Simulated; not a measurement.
Input and command of a plane-wave DFT calculation:

```yaml
crystal:
  lattice:
    - [3.5860608075, 0.0, 0.0]
    - [-1.7930304037, 3.1056197589, 0.0]
    - [0.0, 0.0, 4.7786306188]
  atoms:
    - { symbol: Ca, position: [0.0, 0.0, 0.0] }
    - { symbol: H, position: [0.3333333333, 0.6666666667, 0.5573039154] }
    - { symbol: H, position: [0.6666666667, 0.3333333333, 0.4426960846] }
    - { symbol: O, position: [0.3333333333, 0.6666666667, 0.7604701295] }
    - { symbol: O, position: [0.6666666667, 0.3333333333, 0.2395298705] }
basis:
  ecutwfc: 500
kpoints:
  mp_grid: { grid: [6, 6, 6] }
  band_path:
    path:
      - [[0.0, 0.0, 0.0], [0.5, 0.0, 0.0], [0.33333333, 0.33333333, 0.0], [0.0, 0.0, 0.0], [0.0, 0.0, 0.5], [0.5, 0.0, 0.5], [0.33333333, 0.33333333, 0.5], [0.0, 0.0, 0.5]]
      - [[0.5, 0.0, 0.5], [0.5, 0.0, 0.0]]
      - [[0.33333333, 0.33333333, 0.5], [0.33333333, 0.33333333, 0.0]]
    npoints: 14
hamiltonian:
  xc: r2scan
scf:
  occupations: { method: gaussian, width: 0.02 }
  n_extra_bands: 12
output:
  forces: true
  stress: true
  eigenvalues: true
  populations: true
  dos: { projected: true, de: 0.02, nscf_kmesh: { grid: [9, 9, 9] } }
  bader: true
  write_density: true
  write_potential: true
  elf: true
  volumetric_format: npy
```

```bash
dft run input.yaml --threads 2 --pin off --max-ram 5120MiB --backend cpu --events-out ev --progress --plain --runs-dir out
```

Processor: AMD EPYC 7B13 (Zen 3), 2 threads, on a host shared with other jobs.

Question: Estimate time, memory and problem size.

Answer: About 33 s on 2 threads of AMD EPYC 7B13 (Zen 3) (shared host), peak memory 0.52 GiB. It solves 24 bands at 34 k points (the mesh reduced by the symmetry that the task leaves, which can be less than the crystal's) with about 1385 plane waves, in 6 SCF iterations.
